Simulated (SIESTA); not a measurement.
## BaO under changes of volume

One of the cells (21.213 Å³/atom); the others are scaled copies at fixed shape and fractional positions:

```xyz
2
Lattice="0.0000 2.7682 2.7682 2.7682 0.0000 2.7682 2.7682 2.7682 0.0000" Properties=species:S:1:pos:R:3 pbc="T T T"
Ba    0.0000    0.0000    0.0000
O     2.7682    2.7682    2.7682
```

```yaml
Program: SIESTA 5.4.2
Functional: PBE
Potentials_or_basis: PseudoDojo 0.4 standard (PBE files)
Basis: DZP (energy shift 0.002 Ry; d shell added on Ba)
Grid_cutoff: 800 Ry
Energy_shift: 0.002 Ry
k_mesh: 8 × 8 × 8
Occupations: fermi-dirac, width 0.05 eV
Spin: no spin polarisation
```

```csv
volume (Å³/atom),energy over the lowest point (meV/atom),pressure (GPa),gap on the mesh (eV)
19.549,72.58,11.1,1.62
19.965,47.05,8.6,1.71
20.381,27.68,6.4,1.80
21.213,?,?,?
21.629,0.51,0.9,2.00
22.045,0.00,-0.5,2.06
```

Question: What does the run at 21.213 Å³/atom give?

Answer: Energy over the lowest point 4.92 meV/atom; pressure 2.5 GPa; gap on the mesh 1.94 eV.

Worked out: A Birch-Murnaghan fit of order 3 (a polynomial in V^(-2/3)) to the other rows has its minimum at 21.89 Å³/atom with B0 = V·E''(V) = 75 GPa and B' = 4.8. It gives 4.97 meV/atom at 21.213 Å³/atom, against the run's 4.92, and -dE/dV = 2.5 GPa, against 2.5. A parabola through the other rows of the gap, of slope 3.32 eV per unit of ln V (its deformation potential) there, gives 1.94 eV, against the run's 1.94.

Energies are extrapolated to zero smearing.

Caveats: this set's barium file shifts pressures by up to 1 GPa against other sets; semicore shells carry a single zeta, which can move pressures by several GPa and volumes by a few percent; spin-orbit coupling is left out, which moves the levels of the heavy elements; the basis of atomic orbitals isn't converged, which shifts pressures, moduli and gaps.

A mesh can miss the band edges.

Timing: 6 timed runs behind this (PBE single point; inputs of 2 atoms) took 34 to 41 s of wall time each (median 37 s), on one thread of Arm Neoverse V1. Launch command of the longest: `siesta < BaO.fdf > BaO.out 2>&1`. The hosts were shared with other jobs, which can slow a run.
